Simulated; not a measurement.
SbPd:

```xyz
4
Lattice="4.0753 0.0000 0.0000 -2.0377 3.5293 0.0000 0.0000 0.0000 5.5910" Properties=species:S:1:pos:R:3 pbc="T T T"
Sb    2.0377    1.1764    4.1932
Sb    0.0000    2.3529    1.3978
Pd    0.0000    0.0000    2.7955
Pd    0.0000    0.0000    0.0000
```

Base run:

| Property | Result |
| --- | --- |
| Program | unnamed code |
| Functional | PBEsol |
| Potentials or basis | built-in PAW |
| Cutoff | 420 eV |
| Density cutoff | 1680 eV |
| k mesh | 8 × 8 × 5 |
| Occupations | fermi-dirac, width 0.05 eV |
| Spin | no spin polarisation |
| Hubbard terms | Pd d U = 3 eV |

Its results: band gap on the k mesh none (metal or under the smearing width); pressure 0.7 GPa.

Task: After a change of settings the same cell gave: band gap on the k mesh none (metal or under the smearing width); pressure 1.9 GPa. Which change was it?
A. hubbard terms from Pd d U = 3 eV to none; hubbard projectors from ortho-atomic (the default) to none
B. hubbard terms from Pd d U = 3 eV to Pd d U = 1 eV
C. hubbard terms from Pd d U = 3 eV to Pd d U = 8 eV

Result: C.

Caveats: U without spin polarisation on a metal has little footing; the PAW data sets come from PBE, with cores solved anew for the run's functional, which leaves a small shift of forces and pressure; the U is typed as a test and isn't derived for this compound.

Not every run made on this cell is shown here.

Wall times with 4 atoms in the input: PBEsol band structure, 9.2 s on 2 threads of AMD EPYC 7R13 (Zen 3); PBEsol+U band structure (7 runs), 37 to 54 s each on one thread of Intel Xeon at 2.3 GHz. The times give a sense of scale, and aren't a controlled comparison. The hosts were shared with other jobs. The program was a development build.
